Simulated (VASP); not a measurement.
# FeSi2 (Linzhiite) (P4/mmm) in VASP: notebook

Aim: see how the results for FeSi2 (Linzhiite) move with the level of theory and the settings. Levels: PBEsol, PBE. Tasks: equation of state.

Program: VASP 6.6.1. These are calculated values, not measurements. Logs are shortened: lines on timing, memory, paths and dates and some standing lists are left out, and cuts for length are marked.

## Step 1: The structure

Symmetry: P4/mmm, No. 123, tetragonal system. Conventional cell: a = 2.684 Å, b = 2.684 Å, c = 5.128 Å, α = 90.00°, β = 90.00°, γ = 90.00°. Fe (site symmetry 4/mmm) has 8 Si at 2.35 Å and 4 Fe at 2.68 Å as nearest neighbours. Si (site symmetry 4mm) is surrounded by 4 Fe at 2.35 Å and 5 Si at 2.36 to 2.68 Å.

## Step 2: Equation of state, PBEsol, collinear spin, ferromagnetic start, 11.57 Å³/atom (volume scaled by 0.94)

File INCAR:

```
SYSTEM = FeSi2
  PREC = Accurate
  ENCUT = 520
  EDIFF = 1E-7
  ISMEAR = -1
  SIGMA = 0.05
  LREAL = .False.
  LASPH = .True.
  NELM = 100
  ALGO = Normal
  ISIF = 2
  LWAVE = .False.
  LCHARG = .False.
  ISPIN = 2
  MAGMOM = 3 0 0
  LORBIT = 11
  LMAXMIX = 4
  GGA = PS
  NBANDS = 19
```

File KPOINTS:

```
regular mesh
0
Gamma
  10 10 5
  0 0 0
```

File POSCAR:

```
FeSi2
1.0
    2.6292091158      0.0000000000      0.0000000000
    0.0000000000      2.6292091158      0.0000000000
    0.0000000000      0.0000000000      5.0233175655
Fe Si
1 2
Direct
    0.0000000000      0.0000000000      0.0000000000
    0.5000000000      0.5000000000      0.7300000000
    0.5000000000      0.5000000000      0.2700000000
```

Potentials or basis: VASP PAW PBE potentials, release 64 (Fe, Si).

Run with:

```
$ cat potpaw_PBE.64/Fe/POTCAR potpaw_PBE.64/Si/POTCAR > POTCAR
$ mpirun -np 1 vasp_std > vasp.out
```

OUTCAR:

```text
SYSTEM = FeSi2
   PREC = Accurate
   ENCUT = 520
   EDIFF = 1E-7
   ISMEAR = -1
   LREAL = .False.
   LASPH = .True.
   NELM = 100
   ISIF = 2
   ISPIN = 2
   LORBIT = 11
   GGA = PS

 Found     63 irreducible k-points:

 Following reciprocal coordinates:
            Coordinates               Weight
  0.000000  0.000000  0.000000      1.000000
  0.100000  0.000000  0.000000      4.000000
  0.200000  0.000000  0.000000      4.000000
  0.300000  0.000000  0.000000      4.000000
  0.400000  0.000000  0.000000      4.000000
  0.500000  0.000000  0.000000      2.000000
   k-points           NKPTS =     63   k-points in BZ     NKDIM =     63   number of bands    NBANDS=     19
   number of dos      NEDOS =    301   number of ions     NIONS =      3
   total plane-waves  NPLWV =  16000
   dimension x,y,z NGX =    20 NGY =   20 NGZ =   40
   dimension x,y,z NGXF=    40 NGYF=   40 NGZF=   80
   ions per type =               1   2
   NGX,Y,Z   is equivalent  to a cutoff of  12.65, 12.65, 13.24 a.u.
   NGXF,Y,Z  is equivalent  to a cutoff of  25.29, 25.29, 26.48 a.u.
 SYSTEM =  FeSi2
   PREC   = accura    normal or accurate (medium, high low for compatibility)
   ISTART =      0    job   : 0-new  1-cont  2-samecut
   ICHARG =      2    charge: 1-file 2-atom 10-const
   ISPIN  =      2    spin polarized calculation?
   LNONCOLLINEAR =      F non collinear calculations
   LSORBIT =      F    spin-orbit coupling
   LASPH  =      T    aspherical Exc in radial PAW
   ENCUT  =  520.0 eV  38.22 Ry    6.18 a.u.   4.89  4.89  9.34*2*pi/ulx,y,z
   NELM   =    100;   NELMIN=  2; NELMDL= -5     # of ELM steps
   EDIFF  = 0.1E-06   stopping-criterion for ELM
   LREAL  =      F    real-space projection
   EDIFFG = 0.1E-05   stopping-criterion for IOM
   NSW    =      0    number of steps for IOM
   IBRION =     -1    ionic relax: 0-MD 1-quasi-New 2-CG
   NFREE  =      0    steps in history (QN), initial steepest desc. (CG)
   ISIF   =      2    stress and relaxation
   ISYM   =      2    0-nonsym 1-usesym 2-fastsym
   POTIM  = 0.5000    time-step for ionic-motion
   TEBEG  =    0.0;   TEEND  =   0.0 temperature during run
   PSTRESS=    0.0 pullay stress
   NELECT =      16.0000    total number of electrons
   NUPDOWN=      -1.0000    fix difference up-down
   EMIN   =  10.00;   EMAX   =-10.00  energy-range for DOS
   EFERMI =   0.00;   METHOD = LEGACY
   ISMEAR =    -1;   SIGMA  =   0.05  broadening in eV -4-tet -1-fermi 0-gaus
   EFERMI_NEDOS =   21; number of points for ismear=-14 and -15
   IALGO  =     38    algorithm
   IMIX   =      4    mixing-type and parameters
     AMIX     =   0.40;   BMIX     =  1.00
     AMIX_MAG =   1.60;   BMIX_MAG =  1.00
  volume/ion in A,a.u.               =      11.57        78.11
  Fermi-wavevector in a.u.,A,eV,Ry     =   1.264449  2.389461 21.753408  1.598830
  Thomas-Fermi vector in A             =   2.397753
   LORBIT       =     11    0 simple, 1 ext, 2 COOP (PROOUT), +10 PAW based schemes
   GGA     = PS    functional components
   LHFCALC =     F    Hartree Fock is set to
   AEXX    =    0.0000 exact exchange contribution
   IVDW    =     0    specifies the selected vdW correction
   LEPSILON=     F    determine dielectric tensor
   LRPA    =     F    only Hartree local field effects (RPA)
 spin polarized calculation
  energy-cutoff  :      520.00
  volume of cell :       34.72
 maximum number of plane-waves:       956
 NGX is ok and might be reduce to    20
   NGX =  9   NGY =  9   NGZ = 19

 number of electron      16.0000005 magnetization      -0.0284844

 number of electron      16.0000005 magnetization       0.0012347

 Free energy of the ion-electron system (eV)
  ---------------------------------------------------
  ext. energy  EPLUGINS =         0.00000000
  ---------------------------------------------------
  free energy    TOTEN  =       -21.87670813 eV

  energy without entropy =      -21.86726308  energy(sigma->0) =      -21.87198560

 E-fermi :  10.7295     XC(G=0): -12.3602

 val. band max:       10.7103001201   @ k =   0.5000   0.4000   0.2000
 cond. band min:      10.7520622106   @ k =   0.4000   0.2000   0.0000
 fundamental gap:      0.0417620904
 Fermi energy:        10.7295143328

 spin component 1

 k-point     1 :       0.0000    0.0000    0.0000
  band No.  band energies     occupation
      1      -3.7268      1.00000
      2       1.3193      1.00000
      3       2.3483      1.00000
      4       6.7835      1.00000
      5       8.9242      1.00000
      6       9.0894      1.00000
      7       9.0894      1.00000
      8      10.0394      1.00000
      9      15.6294      0.00000
     10      15.6294      0.00000
     11      17.5680      0.00000
     12      18.0112      0.00000
     13      18.9481      0.00000
     14      18.9693      0.00000
     15      21.0235      0.00000
     16      21.0235      0.00000
     17      22.4430      0.00000
     18      22.4430      0.00000
     19      25.3903      0.00000

 k-point     2 :       0.1000    0.0000    0.0000
  band No.  band energies     occupation
      1      -3.5128      1.00000
      2       1.4626      1.00000
      3       2.5535      1.00000
      4       6.7793      1.00000
      5       8.8967      1.00000
      6       8.9137      1.00000
      7       9.1289      1.00000
      8       9.8436      1.00000
      9      13.7645      0.00000
     10      15.9276      0.00000
     11      17.6309      0.00000
     12      17.8722      0.00000
     13      18.5491      0.00000
     14      19.9800      0.00000
     15      20.9934      0.00000
     16      21.0875      0.00000
     17      21.9584      0.00000
     18      22.7187      0.00000
     19      26.2004      0.00000

 k-point     3 :       0.2000    0.0000    0.0000
  band No.  band energies     occupation
      1      -2.8792      1.00000
      2       1.8750      1.00000
      3       3.1538      1.00000
      4       6.5574      1.00000
      5       8.3927      1.00000
      6       8.7489      1.00000
      7       9.2343      1.00000
      8       9.3920      1.00000
      9      11.6716      0.00000
     10      15.7214      0.00000
     11      16.7149      0.00000
     12      17.5580      0.00000
     13      18.5563      0.00000
     14      18.8634      0.00000
     15      21.2720      0.00000
     16      22.5850      0.00000
     17      23.2984      0.00000
     18      23.4859      0.00000
     19      27.5956      0.00000

 k-point     4 :       0.3000    0.0000    0.0000
  band No.  band energies     occupation
      1      -1.8542      1.00000
      2       2.4931      1.00000
      3       4.0974      1.00000
      4       5.4661      1.00000
      5       7.7251      1.00000
      6       8.3331      1.00000
      7       8.9170      1.00000
      8       9.3688      1.00000
      9      10.8495      0.08317
     10      14.0159      0.00000
     11      15.2584      0.00000
     12      17.8236      0.00000
     13      18.7938      0.00000
     14      19.6182      0.00000
     15      21.5471      0.00000
     16      24.1826      0.00000
     17      24.4558      0.00000
     18      24.7762      0.00000
     19      26.2697      0.00000

 k-point     5 :       0.4000    0.0000    0.0000
  band No.  band energies     occupation
      1      -0.5139      1.00000
      2       3.1547      1.00000
      3       3.6403      1.00000
      4       5.2662      1.00000
      5       7.0639      1.00000
      6       7.8119      1.00000
      7       8.5785      1.00000
      8       9.4811      1.00000
      9      10.7976      0.20403
     10      12.8646      0.00000
     11      13.6574      0.00000
     12      18.7645      0.00000
     13      19.1075      0.00000
     14      20.8885      0.00000
     15      21.8312      0.00000
     16      23.6310      0.00000
     17      25.3974      0.00000
     18      25.5492      0.00000
     19      26.1300      0.00000

 k-point     6 :       0.5000    0.0000    0.0000
  band No.  band energies     occupation
      1       0.5550      1.00000
      2       2.3464      1.00000
      3       3.4845      1.00000
      4       6.1203      1.00000
      5       6.7415      1.00000
      6       7.2310      1.00000
      7       8.4574      1.00000
      8       9.5249      1.00000
      9      10.8366      0.10504
     10      12.4591      0.00000
     11      13.1093      0.00000
     12      18.7474      0.00000
     13      19.9622      0.00000
     14      21.7547      0.00000
     15      21.9630      0.00000
     16      22.5501      0.00000
     17      24.2870      0.00000
     18      26.4686      0.00000
     19      26.6440      0.00000

 [... further k-points ...]

 spin component 2

 k-point     1 :       0.0000    0.0000    0.0000
  band No.  band energies     occupation
      1      -3.7268      1.00000
      2       1.3193      1.00000
      3       2.3485      1.00000
      4       6.7853      1.00000
      5       8.9252      1.00000
      6       9.0902      1.00000
      7       9.0902      1.00000
      8      10.0402      1.00000
      9      15.6294      0.00000
     10      15.6294      0.00000
     11      17.5680      0.00000
     12      18.0116      0.00000
     13      18.9481      0.00000
     14      18.9695      0.00000
     15      21.0236      0.00000
     16      21.0236      0.00000
     17      22.4431      0.00000
     18      22.4431      0.00000
     19      25.3904      0.00000

 k-point     2 :       0.1000    0.0000    0.0000
  band No.  band energies     occupation
      1      -3.5128      1.00000
      2       1.4625      1.00000
      3       2.5537      1.00000
      4       6.7810      1.00000
      5       8.8974      1.00000
      6       8.9148      1.00000
      7       9.1297      1.00000
      8       9.8444      1.00000
      9      13.7648      0.00000
     10      15.9276      0.00000
     11      17.6309      0.00000
     12      17.8722      0.00000
     13      18.5494      0.00000
     14      19.9801      0.00000
     15      20.9936      0.00000
     16      21.0876      0.00000
     17      21.9584      0.00000
     18      22.7187      0.00000
     19      26.2005      0.00000

 k-point     3 :       0.2000    0.0000    0.0000
  band No.  band energies     occupation
      1      -2.8792      1.00000
      2       1.8750      1.00000
      3       3.1540      1.00000
      4       6.5587      1.00000
      5       8.3933      1.00000
      6       8.7499      1.00000
      7       9.2352      1.00000
      8       9.3928      1.00000
      9      11.6724      0.00000
     10      15.7217      0.00000
     11      16.7149      0.00000
     12      17.5582      0.00000
     13      18.5563      0.00000
     14      18.8637      0.00000
     15      21.2720      0.00000
     16      22.5852      0.00000
     17      23.2983      0.00000
     18      23.4860      0.00000
     19      27.5958      0.00000

 k-point     4 :       0.3000    0.0000    0.0000
  band No.  band energies     occupation
      1      -1.8542      1.00000
      2       2.4931      1.00000
      3       4.0976      1.00000
      4       5.4667      1.00000
      5       7.7255      1.00000
      6       8.3343      1.00000
      7       8.9177      1.00000
      8       9.3696      1.00000
      9      10.8509      0.08107
     10      14.0163      0.00000
     11      15.2588      0.00000
     12      17.8236      0.00000
     13      18.7939      0.00000
     14      19.6183      0.00000
     15      21.5471      0.00000
     16      24.1827      0.00000
     17      24.4559      0.00000
     18      24.7762      0.00000
     19      26.2697      0.00000

 k-point     5 :       0.4000    0.0000    0.0000
  band No.  band energies     occupation
      1      -0.5139      1.00000
      2       3.1548      1.00000
      3       3.6405      1.00000
      4       5.2664      1.00000
      5       7.0640      1.00000
      6       7.8131      1.00000
      7       8.5791      1.00000
      8       9.4819      1.00000
      9      10.7992      0.19891
     10      12.8652      0.00000
     11      13.6582      0.00000
     12      18.7644      0.00000
     13      19.1076      0.00000
     14      20.8885      0.00000
     15      21.8311      0.00000
     16      23.6310      0.00000
     17      25.3975      0.00000
     18      25.5493      0.00000
     19      26.1301      0.00000

 k-point     6 :       0.5000    0.0000    0.0000
  band No.  band energies     occupation
      1       0.5550      1.00000
      2       2.3466      1.00000
      3       3.4847      1.00000
      4       6.1203      1.00000
      5       6.7414      1.00000
      6       7.2322      1.00000
      7       8.4581      1.00000
      8       9.5257      1.00000
      9      10.8383      0.10200
     10      12.4598      0.00000
     11      13.1104      0.00000
     12      18.7473      0.00000
     13      19.9623      0.00000
     14      21.7547      0.00000
     15      21.9629      0.00000
     16      22.5502      0.00000
     17      24.2870      0.00000
     18      26.4687      0.00000
     19      26.6441      0.00000

 [... further k-points ...]

------------------------ aborting loop because EDIFF is reached ----------------------------------------

  FORCE on cell =-STRESS in cart. coord.  units (eV):
  Direction    XX          YY          ZZ          XY          YZ          ZX
  --------------------------------------------------------------------------------------
  -------------------------------------------------------------------------------------
  Total        2.8199003      2.8199003      2.8504847      0.0000000      0.0000000      0.0000000
  in kB      130.1078340    130.1078340    131.5189706      0.0000000      0.0000000      0.0000000
  external PRESSURE =     130.5782129 kB  Pullay stress =       0.0000000 kB

 VOLUME and BASIS-vectors are now :
 -----------------------------------------------------------------------------
  energy-cutoff  :      520.00
  volume of cell :       34.72
      direct lattice vectors                 reciprocal lattice vectors
     2.629209116  0.000000000  0.000000000     0.380342512  0.000000000  0.000000000
     0.000000000  2.629209116  0.000000000     0.000000000  0.380342512  0.000000000
     0.000000000  0.000000000  5.023317566     0.000000000  0.000000000  0.199071627

 POSITION                                       TOTAL-FORCE (eV/Angst)
 -----------------------------------------------------------------------------------
      0.00000      0.00000      0.00000         0.000000     -0.000000      0.000000
      1.31460      1.31460      3.66702        -0.000000      0.000000     -0.615257
      1.31460      1.31460      1.35630         0.000000      0.000000      0.615257
 -----------------------------------------------------------------------------------
    total drift:                               -0.000000      0.000000      0.000000

  FREE ENERGIE OF THE ION-ELECTRON SYSTEM (eV)
  ---------------------------------------------------
  free  energy   TOTEN  =       -21.8767081261 eV

  energy  without entropy=      -21.8672630826  energy(sigma->0) =      -21.87198560

 total charge

# of ion       s       p       d       tot
------------------------------------------
    1        0.501   0.782   6.800   8.082
    2        0.736   0.936   0.000   1.671
    3        0.736   0.936   0.000   1.671
--------------------------------------------------
tot          1.972   2.653   6.800  11.425

 magnetization (x)

# of ion       s       p       d       tot
------------------------------------------
    1       -0.000  -0.000   0.001   0.001
    2       -0.000  -0.000   0.000  -0.000
    3       -0.000  -0.000   0.000  -0.000
--------------------------------------------------
tot         -0.000  -0.000   0.001   0.001
```

Run time: 36 s. Hardware: 1 thread of Intel Xeon 6975P-C (Granite Rapids), shared host; peak memory 0.19 GiB.

What came out:

| Item | Value |
| --- | --- |
| Free energy | -21.8767 eV |
| Pressure | 13.1 GPa |
| Largest force | 0.615 eV/Å |
| Band gap on the k mesh | none (metal or under the smearing width) |
| Net moment | 0.00 μB per cell |
| Valence electrons inside the program's atomic spheres | Fe 8.08; Si 1.67 |

Caveat: the starting moments collapsed, and a magnetic state may lie lower; the PAW data sets were made with another functional, which shifts forces and pressure a little.

## Step 3: Equation of state, PBEsol, collinear spin, ferromagnetic start, 11.82 Å³/atom (volume scaled by 0.96)

INCAR is that of step 2.

KPOINTS is that of step 2.

File POSCAR:

```
FeSi2
1.0
    2.6477252830      0.0000000000      0.0000000000
    0.0000000000      2.6477252830      0.0000000000
    0.0000000000      0.0000000000      5.0586942069
Fe Si
1 2
Direct
    0.0000000000      0.0000000000      0.0000000000
    0.5000000000      0.5000000000      0.7300000000
    0.5000000000      0.5000000000      0.2700000000
```

Potentials or basis: VASP PAW PBE potentials, release 64 (Fe, Si).

Run with:

```
$ cat potpaw_PBE.64/Fe/POTCAR potpaw_PBE.64/Si/POTCAR > POTCAR
$ mpirun -np 1 vasp_std > vasp.out
```

It took 43 s on 1 thread of Intel Xeon 6975P-C (Granite Rapids), shared host; peak memory 0.2 GiB.

It converged, with:

* Free energy: -21.9246 eV
* Pressure: 7.8 GPa
* Largest force: 0.492 eV/Å
* Band gap on the k mesh: none (metal or under the smearing width)
* Net moment: 0.00 μB per cell
* Valence electrons inside the program's atomic spheres: Fe 8.01; Si 1.66

Caveat: the starting moments collapsed, and a magnetic state may lie lower; the PAW data sets were made with another functional, which shifts forces and pressure a little.

## Step 4: Equation of state, PBEsol, collinear spin, ferromagnetic start, 12.07 Å³/atom (volume scaled by 0.98)

INCAR is that of step 3.

KPOINTS is that of step 3.

File POSCAR:

```
FeSi2
1.0
    2.6659860344      0.0000000000      0.0000000000
    0.0000000000      2.6659860344      0.0000000000
    0.0000000000      0.0000000000      5.0935828556
Fe Si
1 2
Direct
    0.0000000000      0.0000000000      0.0000000000
    0.5000000000      0.5000000000      0.7300000000
    0.5000000000      0.5000000000      0.2700000000
```

Run with:

```
$ cat potpaw_PBE.64/Fe/POTCAR potpaw_PBE.64/Si/POTCAR > POTCAR
$ mpirun -np 1 vasp_std > vasp.out
```

Run time: 43 s. Hardware: 1 thread of Intel Xeon 6975P-C (Granite Rapids), shared host; peak memory 0.19 GiB.

It converged, with:

| Item | Value |
| --- | --- |
| Free energy | -21.9495 eV |
| Pressure | 3.1 GPa |
| Largest force | 0.378 eV/Å |
| Band gap on the k mesh | none (metal or under the smearing width) |
| Net moment | 0.00 μB per cell |
| Valence electrons inside the program's atomic spheres | Fe 7.95; Si 1.64 |

Caveat: the starting moments collapsed, and a magnetic state may lie lower; the PAW data sets were made with another functional, which shifts forces and pressure a little.

## Step 5: Equation of state, PBEsol, collinear spin, ferromagnetic start, 12.56 Å³/atom (volume scaled by 1.02)

INCAR is that of step 4.

KPOINTS is that of step 4.

File POSCAR:

```
FeSi2
1.0
    2.7017753525      0.0000000000      0.0000000000
    0.0000000000      2.7017753525      0.0000000000
    0.0000000000      0.0000000000      5.1619612546
Fe Si
1 2
Direct
    0.0000000000      0.0000000000      0.0000000000
    0.5000000000      0.5000000000      0.7300000000
    0.5000000000      0.5000000000      0.2700000000
```

Run with:

```
$ cat potpaw_PBE.64/Fe/POTCAR potpaw_PBE.64/Si/POTCAR > POTCAR
$ mpirun -np 1 vasp_std > vasp.out
```

Wall time 58 s (1 thread of Intel Xeon 6975P-C (Granite Rapids), shared host); peak memory 0.2 GiB.

It converged, with:

- Free energy: -21.9396 eV
- Pressure: -4.9 GPa
- Largest force: 0.174 eV/Å
- Band gap on the k mesh: none (metal or under the smearing width)
- Net moment: 0.00 μB per cell
- Valence electrons inside the program's atomic spheres: Fe 7.82; Si 1.61

Caveat: the starting moments collapsed, and a magnetic state may lie lower; the PAW data sets were made with another functional, which shifts forces and pressure a little.

(Continued in part 2 of 2.)
